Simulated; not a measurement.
# LaN: the effect of functional

The system is LaN.

```xyz
4
Lattice="4.4286 0.0000 0.0000 0.0000 4.4286 0.0000 0.0000 0.0000 3.7309" Properties=species:S:1:pos:R:3 pbc="T T T"
La    0.0000    2.2143    2.7553
La    2.2143    0.0000    0.9756
N     0.0000    0.0000    0.0000
N     2.2143    2.2143    0.0000
```

The cell comes from a database or a generator and needn't be the stable form of this composition.

The cell isn't the ideal one: volume scaled by 0.98.

Alike in all runs:

- Program: an electronic-structure code
- Task: single point
- Potentials or basis: built-in PAW
- k mesh: 6 × 6 × 7
- Occupations: fermi-dirac, width 0.05 eV
- Spin: no spin polarisation

| functional | cutoff | gap on the mesh (eV) | pressure (GPa) | largest force (eV/Å) |
| --- | --- | --- | --- | --- |
| r2SCAN | 500 eV (not typed: the program's choice for these potentials) | 2.01 | 1.4 | 0.27 |
| LDA | 420 eV (not typed: the program's choice for these potentials) | ? | ? | ? |
| PBEsol | 420 eV (not typed: the program's choice for these potentials) | 1.62 | -2.0 | 0.09 |

**Question.** What does the run with functional LDA give?

**Answer.** gap on the mesh 1.62 eV; pressure -4.6 GPa; largest force 0.01 eV/Å.

Caveats: odd divisions of the mesh miss points on the zone boundary, where band edges often lie, so the gap on the mesh can be too wide; spin-orbit coupling is left out, which moves the levels of the heavy elements; the PAW data sets come from PBE, with cores solved anew for the run's functional, which leaves a small shift of forces and pressure; the magnetic or orbital state may not be the lowest (some runs).

A k mesh can miss the band edges.

Runs at the PBE level aren't shown here.

Wall times with 4 atoms in the input: PBEsol single point, 4.2 s; LDA single point, 5 s; r2SCAN single point, 12 s. They ran on one thread of Intel Xeon at 2.3 GHz. Launch command: `dft run input.yaml --threads 1 --pin off --max-ram 3584MiB --backend cpu --events-out ev --progress --plain --runs-dir out`. Each time covers all that its run computed. The hosts were shared, and the program was a development build.
